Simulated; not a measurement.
A Sr4P2O cell: a random packing of atoms, relaxed.

```yaml
crystal:
  lattice:
    - [7.58591, 0.52208, 0.78594]
    - [0.51999, 7.79234, 0.18159]
    - [0.73910, 0.20619, 7.65015]
  atoms:
    - { symbol: Sr, position: [0.81402, 0.21010, 0.77084] }
    - { symbol: Sr, position: [0.20062, 0.57890, 0.15046] }
    - { symbol: Sr, position: [0.69279, 0.42755, 0.28028] }
    - { symbol: Sr, position: [0.73050, 0.72152, 0.84665] }
    - { symbol: Sr, position: [0.26072, 0.90575, 0.56003] }
    - { symbol: Sr, position: [0.27019, 0.42166, 0.62104] }
    - { symbol: Sr, position: [0.30656, 0.08220, 0.06004] }
    - { symbol: Sr, position: [0.80161, 0.93566, 0.30277] }
    - { symbol: P, position: [0.03180, 0.89170, 0.93177] }
    - { symbol: P, position: [0.49016, 0.76727, 0.22574] }
    - { symbol: P, position: [0.04654, 0.24907, 0.39492] }
    - { symbol: P, position: [0.92668, 0.53369, 0.50067] }
    - { symbol: O, position: [0.79390, 0.97855, 0.98959] }
    - { symbol: O, position: [0.39507, 0.61509, 0.38221] }
```

The calculation used DFT PBE, scalar-relativistic, plane waves, PAW.

Settings: cutoff 420 eV, Γ-centred mesh 3×4×4 on the computed 14-atom cell, Gaussian smearing of 0.10 eV; no spin polarisation.

Problem. Describe its local order.

Solution. Counting as bonded all pairs within 1.2 times the summed covalent radii:

```
atom → neighbour mean count mean length (Å) spread (Å)
           O → P        1.00             1.80        0.03
          O → Sr        3.50             2.51        0.10
           P → O        0.50             1.80        0.03
           P → P        0.50             2.41        0.00
          P → Sr        6.25             3.12        0.15
          Sr → O        0.88             2.51        0.10
          Sr → P        3.12             3.12        0.15
         Sr → Sr        9.75             4.19        0.24
```

Angles between all pairs of such bonds at an atom (mean ± spread): 106 ± 24° at O, 101 ± 32° at P, 94 ± 36° at Sr.

Problem. Does it have a gap?

Solution. It has no gap on the mesh. Levels at Γ next to the Fermi level (eV from it): -1.86, -1.74, -1.70, -1.57, -1.49, -0.11, 0.12, 0.27, 0.32, 0.68, 0.78, 0.99.

The final mesh leaves forces up to 0.17 eV/Å and stresses up to 0.2 GPa: the relaxation ran on a coarser mesh, so the cell's shape, its bonds and its energy belong partly to that mesh.

The relaxation stopped before its thresholds.

The k mesh is coarse. Spin polarisation was left out, and a magnetic state may lie lower.

Cost: 2 runs of about 21 core-minutes in all (earlier runs that led there not counted), on AMD EPYC 7571 (shared hosts).